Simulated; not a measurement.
## NMR crystallography of Ca₂HN: given against relaxed positions

Start: a structure deposited in the COD (the entry's cell lengths or inner coordinates differ somewhat from later room-temperature determinations).

Space group Fd-3m:1 (No. 227); a = 10.1300 Å.

| site | Wyckoff | site symmetry | x | y | z |
| --- | --- | --- | --- | --- | --- |
| Ca | 32e | .3m | 0.8750 | 0.8750 | 0.3750 |
| H | 16c | .-3m | 0.6250 | 0.6250 | 0.1250 |
| N | 16d | .-3m | 0.1250 | 0.1250 | 0.6250 |

One atom of each set is listed; the run and its k-mesh use a cell of 16 atoms with edges of 7.16, 7.16, 7.16 Å.

The numbers come from a DFT calculation (PBE, plane waves and PAW, scalar-relativistic, 420 eV cutoff, Γ-centred 5×5×5 k-points, Fermi–Dirac smearing 0.05 eV).

The largest force at the start is 2.8 eV/Å. Relaxing the ions at fixed cell moves them by 0.214 Å at most (atom 1, Ca) and 0.152 Å rms. End positions:

Ca (0.8872, 0.8872, 0.3872)
H (0.6250, 0.6250, 0.1250)
N (0.1250, 0.1250, 0.6250)

| site | moved (Å) | first shell before | first shell after | V_zz before (10²¹ V/m²) | η before |
| --- | --- | --- | --- | --- | --- |
| Ca | 0.214 | 3 N at 2.53 Å, 3 H at 2.53 Å | 3 N at 2.42 Å; also 3 H at 2.66 Å | 1.75 | 0.00 |
| H | 0.000 | 6 Ca at 2.53 Å | 6 Ca at 2.66 Å | 0.032 | 0.00 |
| N | 0.000 | 6 Ca at 2.53 Å | 6 Ca at 2.42 Å | -2.47 | 0.00 |

(1) What are V_zz and η after the relaxation?

## Answers

(1) 

```csv
site,V_zz after,η after,change of V_zz
Ca,2.78,0.00,+1.03
H,-0.010,0.00,-0.04
N,-0.94,0.00,+1.53
```

The largest change of V_zz is on N, from -2.47 to -0.94. In per cent, |V_zz| changes by +59 on Ca, -62 on N (all sites that start above 0.5).

Before: With a gap of 0.3 eV under a smearing of 0.05 eV the band edges are partly filled, so small gradients can hang on the smearing and the k-mesh.

Cost: of two timed runs behind this (inputs of 16 atoms), the shorter took 12 s of wall time and the longer 35 s, on one thread of Intel Xeon Platinum 8375C (Ice Lake). Launch command: `dft run input.yaml --threads 1 --pin off --max-ram 2560MiB --backend cpu --events-out ev --progress --plain --runs-dir out`. The hosts were shared, and the program was a development build.
